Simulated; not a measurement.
**Levels of theory on EuIrGe₃ (substituted EuGe3Ir cell start)**

The compound was started in one structure type and brought to zero pressure at each level (plane-wave PAW code unnamed, Gaussian smearing of 0.05 eV, scalar-relativistic unless SOC, spin–orbit coupling, is named). PBE+U (6 eV): U_eff = 6 eV on Eu 4f.

The start was a cell from the Materials Project, which holds hypothetical structures too.

The cell at PBE (neighbours within 15 % of each site's shortest distance, so a longer bond may be listed from one end only): It takes space group I4mm (No. 107, tetragonal). The conventional cell has a = 4.455 Å, b = 4.455 Å, c = 10.135 Å, α = 90.00°, β = 90.00°, γ = 90.00°. Eu (site symmetry 4mm) has 12 Ge at 3.26 to 3.44 Å and 5 Ir at 3.51 Å as nearest neighbours. Ge (site symmetry 2mm) is surrounded by 2 Ir at 2.47 Å and 2 Ge at 2.74 Å. Around Ge (site symmetry 4mm) lie 1 Ir at 2.40 Å and 4 Ge at 2.74 Å. Around Ir (site symmetry 4mm) lie 5 Ge at 2.40 to 2.47 Å.

| level | cutoff (eV) | k-mesh | final group | a (Å) | c (Å) | V (Å³/atom) | gap (eV) | B0 (GPa) | E_f (eV/atom) | largest moment (μB) | moments |
| --- | --- | --- | --- | --- | --- | --- | --- | --- | --- | --- | --- |
| PBE | 420 | 10×10×10 | I4mm | 4.455 | 10.135 | 20.12 | metal | 92 | -0.61 | 6.69 | parallel |
| PBE+U (6 eV)† | 420 | 8×8×8 | I4mm | 4.488 | 10.166 | 20.48 | metal | 86 | – | 6.91 | parallel |

Problem. What does r²SCAN (500 eV, 10×10×10 mesh) give?

Solution. final group I4mm, a (Å) 4.426, c (Å) 10.049, V (Å³/atom) 19.69, gap (eV) metal, E_f (eV/atom) -0.65, largest moment (μB) 6.74, moments parallel.

Volumes against PBE: PBE+U (6 eV) +1.8 %, r²SCAN −2.1 %. With the Hubbard U the volume changes by +1.8 %, the largest moment goes from 6.69 to 6.91 μB and no gap opens; the U localises the open shell and draws it out of the bonding, which widens the cell. The formation energy spans 0.04 eV/atom over the functionals (r²SCAN lowest, PBE highest); the spread holds the functional's effect on the elements as well as on the compound.

† A lower electronic state or magnetic order may exist, which would shift these entries. The magnetic order is the one that the runs kept or chose among a few; it needn't be the lowest. Without a U the 4f levels of Eu lie too near the Fermi level, which narrows or closes gaps and makes cells with divalent Eu too short. The heavy elements are treated without spin–orbit coupling. The PAW datasets were made for PBE. E_f is the formation energy from the elements run alike, at 0 K, without zero-point energy; it is good to about 0.01 eV/atom as a calculation, less where an element has an open f shell.

All runs used the PAW datasets of the set soft_2.

Cost: 14 of the runs behind this (inputs of 5 atoms) took 27 s to 4.8 min of wall time each (median 33 s), on 4 threads of various AMD EPYC and Arm Neoverse processors. For example: PBE+U fixed-volume relaxation (7 runs), 27 to 30 s each; PBE fixed-volume relaxation (4 runs), 2.9 to 3.1 min each. Launch command: `dft run input.yaml --threads 4 --pin off --max-ram 7168MiB --backend cpu --events-out ev --progress --plain --runs-dir out`. This isn't a like-for-like benchmark. The hosts were shared, and the program was a development build.
